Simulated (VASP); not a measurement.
Set up this calculation in VASP 6.6.1, as the native input.

```
Task                   : single point
Functional             : PBEsol
Potentials or basis    : VASP PAW PBE potentials, release 64 (Al, Rh_pv)
Cutoff                 : 520 eV
k mesh                 : 14 × 14 × 14
Occupations            : gaussian, width 0.1 eV
Spin                   : no spin polarisation
Dipole correction      : no
Further INCAR settings : ALGO = Fast; EDIFF = 1e-07; NBANDS = 16
```

The structure of AlRh lies in POSCAR:

```
AlRh
1.0
    2.9717059234      0.0000000000      0.0000000000
    0.0000000000      2.9717059234      0.0000000000
    0.0000000000      0.0000000000      2.9717059234
Al Rh
1 1
Direct
    0.0000000000      0.0000000000      0.0000000000
    0.5000000000      0.5000000000      0.5000000000
```

The cell comes from a database or a generator and needn't be the stable form of this composition.

The input as run:

INCAR

```
SYSTEM = AlRh
ALGO = Fast ; EDIFF = 1E-7
ENCUT = 520 ; GGA = PS
ISIF = 2 ; ISMEAR = 0
LASPH = .TRUE. ; LCHARG = .FALSE.
LREAL = .FALSE. ; LWAVE = .FALSE.
NBANDS = 16 ; NELM = 100
PREC = Accurate ; SIGMA = 0.1
```

KPOINTS

```
k-points
0
G
  14 14 14
  0 0 0
```

Potentials or basis: VASP PAW PBE potentials, release 64 (Al, Rh_pv).

Run with:

```bash
$ cat potpaw_PBE.64/Al/POTCAR potpaw_PBE.64/Rh_pv/POTCAR > POTCAR
$ mpirun -np 1 vasp_std > vasp.out
```

It gave:

```
Pressure               : 0.1 GPa
Band gap on the k mesh : none (metal or under the smearing width)
```

Caveat: the PAW data sets were made with another functional, which shifts forces and pressure a little.

It took 18 s on 1 thread of Intel(R) Xeon(R) Platinum 8559C (Emerald Rapids) (shared host), peak memory 0.17 GiB.
